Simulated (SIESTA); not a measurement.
A run of SIESTA 5.4.2 is set up as follows.

File TiPd.fdf:

```
SystemName                      TiPd
SystemLabel                     TiPd
NumberOfSpecies                 2
NumberOfAtoms                   2
%block ChemicalSpeciesLabel
  1  46 Pd
  2  22 Ti
%endblock ChemicalSpeciesLabel
%include structure.fdf

%block kgrid.MonkhorstPack
    6   0   0  0.0
    0   6   0  0.0
    0   0   6  0.0
%endblock kgrid.MonkhorstPack
XC.Functional                   VDW
XC.Authors                      LMKLL
PAO.BasisSize                   DZP
PAO.EnergyShift                 0.003 Ry
Mesh.Cutoff                     800 Ry
OccupationFunction              FD
ElectronicTemperature           0.05 eV
MaxSCFIterations                120
SCF.MustConverge                false
SCF.Mixer.Method                Pulay
SCF.Mixer.Weight                0.25
SCF.Mixer.History               8
SCF.DM.Tolerance                5.0e-05
SCF.H.Tolerance                 1.0e-03 eV
WriteForces                     true
Charge.Mulliken                 end
MD.TypeOfRun                    Broyden
MD.Steps                        40
MD.MaxForceTol                  0.04 eV/Ang
MD.MaxDispl                     0.1 Ang
WriteCoorStep                   true
AtomCoorFormatOut               Fractional
MD.VariableCell                 true
MD.MaxStressTol                 0.1 GPa
%block PAO.Basis
  Pd 5
  n=4 0 2
    2.822 0.000
  n=5 0 2
    8.651 0.000
  n=4 1 2
    3.234 0.000
  n=5 1 1
    8.651
  n=4 2 2
    5.996 0.000
  Ti 5
  n=3 0 2
    3.144 0.000
  n=4 0 2
    8.738 0.000
  n=3 1 2
    3.568 0.000
  n=4 1 1
    8.738
  n=3 2 2
    6.192 0.000
%endblock PAO.Basis
```

structure.fdf

```
LatticeConstant                 1.0 Ang
%block LatticeVectors
     3.1800000000     0.0000000000     0.0000000000
     0.0000000000     3.1800000000     0.0000000000
     0.0000000000     0.0000000000     3.1800000000
%endblock LatticeVectors
AtomicCoordinatesFormat         Fractional
%block AtomicCoordinatesAndAtomicSpecies
     0.0000000000     0.0000000000     0.0000000000  1  Pd
     0.5000000000     0.5000000000     0.5000000000  2  Ti
%endblock AtomicCoordinatesAndAtomicSpecies
```

Potentials or basis: PseudoDojo 0.4 standard (PBE files), DZP (energy shift 0.003 Ry; two zetas on semicore shells).

Command:

```sh
$ siesta TiPd.fdf > TiPd.out 2>&1
```

Question: Estimate the relaxed cell.

Answer: a = 3.250 Å, b = 3.250 Å, c = 3.250 Å, α = 90.00°, β = 90.00°, γ = 90.00°.

Question: Estimate the relaxed volume.

Answer: 17.17 Å³/atom.

Question: What does it give for the space group after relaxing (to 0.05 Å)?

Answer: Pm-3m (No. 221).

Step by step:
| step | energy change (eV) | largest force (eV/Å) | pressure (GPa) | volume (Å³) |
| --- | --- | --- | --- | --- |
| 1 | 0.0000 | 0.0000 | 9.63 | 32.16 |
| 2 | -0.0087 | 0.0000 | 8.82 | 32.31 |
| 3 | -0.0589 | 0.0000 | 0.80 | 34.11 |
| 4 | -0.0591 | 0.0000 | -0.07 | 34.34 |

Caveat: the potentials were made for another functional, which shifts forces and pressure; the basis of atomic orbitals isn't converged, which shifts pressures, moduli and gaps. Zero-point motion and thermal expansion aren't in these numbers.

Run time: the vdW-DF2 cell relaxation behind this (2 atoms in its input) took 4.1 min of wall time on one thread of Intel Xeon 6975P-C (Granite Rapids). The host was shared with other jobs, which can slow a run.
